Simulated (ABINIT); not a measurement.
Here is an ABINIT 10.8.3 (patched build) calculation.

The input run.abi:

```
# Pseudopotentials
pp_dirpath "./"
pseudos "Co.upf, Ti.upf"

# Structure
acell 3*1.0 Angstrom
rprim
     3.5710000000     0.0000000000     0.0000000000
     0.0000000000     3.5710000000     0.0000000000
     0.0000000000     0.0000000000     3.5710000000
ntypat 2
znucl 27 22
natom 4
typat 1 1 1 2
xred
     0.5000000000     0.5000000000     0.0000000000
     0.5000000000     0.0000000000     0.5000000000
     0.0000000000     0.5000000000     0.5000000000
     0.0000000000     0.0000000000     0.0000000000

# Plane-wave basis
ecut 48.0

# k points
kptopt 1
ngkpt 5 5 5
nshiftk 1
shiftk 0.0 0.0 0.0

# Exchange and correlation
ixc 11

# Bands and occupations
nband 40
occopt 3
tsmear 0.05 eV

# Spin
nsppol 2
spinat
     0.0000000000     0.0000000000     2.0000000000
     0.0000000000     0.0000000000     2.0000000000
     0.0000000000     0.0000000000     2.0000000000
     0.0000000000     0.0000000000     1.0000000000

# SCF cycle
nstep 100
tolvrs 1.0e-10

# Output
iomode 3
prtwf 0
prtden 0
prteig 0
prtebands 0
prtvol 2
```

Potentials or basis: PseudoDojo NC SR PBE v0.5 standard.

Command:

```console
$ abinit run.abi > log 2>&1
```

(1) Estimate the net moment.

(2) Predict the site moments.

## Answers

(1) 2.41 μB per cell.

(2) Co +1.05; Ti -0.39 μB.

Caveat: small starting moments can end in a higher magnetic state in this program.

A run of the PBE single point behind this (4 atoms in its input) took 4.2 min (wall time) on one thread of Arm Neoverse V1. The host was shared, so the time is rough.
